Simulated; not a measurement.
## Two states of GdB6

```yaml
crystal:
  lattice:
    - [4.09032, 0.00000, 0.00000]
    - [0.00000, 4.09032, 0.00000]
    - [0.00000, 0.00000, 4.09032]
  atoms:
    - { symbol: Gd, position: [0.00000, 0.00000, 0.00000] }
    - { symbol: B, position: [0.20700, 0.50000, 0.50000] }
    - { symbol: B, position: [0.50000, 0.20700, 0.50000] }
    - { symbol: B, position: [0.79300, 0.50000, 0.50000] }
    - { symbol: B, position: [0.50000, 0.79300, 0.50000] }
    - { symbol: B, position: [0.50000, 0.50000, 0.20700] }
    - { symbol: B, position: [0.50000, 0.50000, 0.79300] }
```

Single point with PBE. Cutoff 420 eV, PAW datasets, 6×6×6 Γ-centred k mesh, fermi-dirac filling (width 0.1 eV).

State A: Gd1 up (collinear spin). State B: no moments (no spin polarisation).

Question: Which state is lower, and how do they differ?

Answer: State A is lower by 1019.2 meV an atom at zero smearing; in free energy at this smearing B lies +964.3 meV an atom from A.

```json
{"state": "A", "free energy (meV/atom)": "0.0", "largest moment in a small sphere (μB)": "6.72", "net moment (μB/cell)": "6.73", "gap on mesh (eV)": "metal", "pressure (GPa)": "6.0", "largest force (eV/Å)": "2.29"}
{"state": "B", "free energy (meV/atom)": "964.3", "largest moment in a small sphere (μB)": "0.00", "net moment (μB/cell)": "0.00", "gap on mesh (eV)": "metal", "pressure (GPa)": "6.5", "largest force (eV/Å)": "2.18"}
```

Origin: a database entry at a rescaled volume. Caveats: forces this large suggest misplaced atoms in the database entry; atoms or cell far from equilibrium; f shells without a U or exact exchange are poorly placed; open f shell without moments.

Run times: of two timed runs behind this (inputs of 7 atoms), the shorter needed 32 s of wall time and the longer 39 s, on one thread (processor not recorded). The program was a development build.
